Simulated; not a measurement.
Runs of the program on SiO2 (Cristobalite). It takes space group P4_12_12 (No. 92, tetragonal). The conventional cell has a = 4.982 Å, b = 4.982 Å, c = 6.963 Å, α = 90.00°, β = 90.00°, γ = 90.00°. Si (site symmetry 2) has 4 O at 1.60 to 1.61 Å as nearest neighbours. O (site symmetry 1) is surrounded by 2 Si at 1.60 to 1.61 Å.

```csv
task,level,cell,k mesh,smearing,points for each segment of the path,gap on the mesh (eV),pressure (GPa),relaxed volume (Å³/atom),largest force (eV/Å)
single point,PBE,as given,6 × 6 × 4,gaussian 0.011 eV,-,5.76,6.3,-,0.41
relaxation of cell and atoms,RPBE,relaxed,5 × 5 × 3,fermi-dirac 0.05 eV,-,(a),0.0,15.78,-
relaxation of cell and atoms,BLYP,relaxed,5 × 5 × 3,fermi-dirac 0.05 eV,-,5.45,0.0,16.02,-
band structure,PBE,as given,5 × 5 × 3,fermi-dirac 0.05 eV,10,5.76,6.3,-,0.41
```

Alike in all rows: potentials or basis built-in PAW; no spin polarisation; cutoff (eV) 420.

Question: Estimate the missing entries.

Answer: (a) 5.56.

Caveats: the cell was measured hot, at 340 K (some runs); odd divisions of the mesh miss points on the zone boundary, where band edges often lie, so the gap on the mesh can be too wide (some runs); the plane-wave basis is chosen anew once the cell has moved, so the energies of steps on either side of that aren't comparable (some runs); the PAW data sets come from PBE, with cores solved anew for the run's functional, which leaves a small shift of forces and pressure (some runs).

A k mesh can miss the band edges.

Wall time of the runs with 12 atoms in the input: PBE single point, 5.3 s; PBE band structure, 25 s; RPBE cell relaxation, 28 s; BLYP cell relaxation, 39 s. They ran on 4 threads of Arm Neoverse V1 or Arm Neoverse V2. The times give a sense of scale, and aren't a controlled comparison. The hosts were shared with other jobs. The program was a development build.
